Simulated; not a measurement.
Input and command of a calculation (plane waves; scalar-relativistic PAW potentials unless the input names others):

```yaml
crystal:
  lattice:
    - [-2.37405, 2.37405, 3.744]
    - [2.37405, -2.37405, 3.744]
    - [2.37405, 2.37405, -3.744]
  atoms:
    - { symbol: Si, position: [0.0168488448, 0.0, 0.0168488448] }
    - { symbol: Si, position: [0.75, 0.25, 0.5] }
    - { symbol: O, position: [0.99838, 0.625, 0.87338] }
    - { symbol: O, position: [0.375, 0.24838, 0.37338] }
    - { symbol: O, position: [0.75162, 0.125, 0.12662] }
    - { symbol: O, position: [0.875, 0.00162, 0.62662] }
basis:
  ecutwfc: 420
kpoints:
  mp_grid: { grid: [8, 8, 8] }
hamiltonian:
  xc: pbe
scf:
  occupations: { method: gaussian, width: 0.05 }
  max_iter: 100
output:
  forces: true
  eigenvalues: true
  stress: true
ENCUT: 0.3
```

```bash
dft run input.yaml --threads 2 --pin off --max-ram 5120MiB --backend cpu --events-out ev --progress --plain --runs-dir out
```

Problem. What is wrong with this input?

Solution. The program refuses it, because of a keyword of another program (ENCUT: not typed → 0.3). Without that key it is accepted.

Abridged log:
```
Error: YAML parse error: error: line 26 column 1: unknown field `ENCUT`, expected one of crystal, accuracy, basis, kpoints, hamiltonian, magnetization, projection, total_charge, correlation, batch, efield, external_charges, scf, relax, neb, saddle, md, ramp, phonons, dielectric, real_time, elastic, magnetic_configurations, gw, evaluate, workflow, output, checkpoint, execution
  --> <input>:26:1
   |
24 |   eigenvalues: true
25 |   stress: true
26 | ENCUT: 0.3
   | ^ unknown field `ENCUT`, expected one of crystal, accuracy, basis, kpoints, hamiltonian, magnetization, projection, total_charge, correlation, batch, efield, external_charges, scf, relax, neb, saddle, md, ramp, phonons, dielectric, real_time, elastic, magnetic_configurations, gw, evaluate, workflow, output, checkpoint, execution
```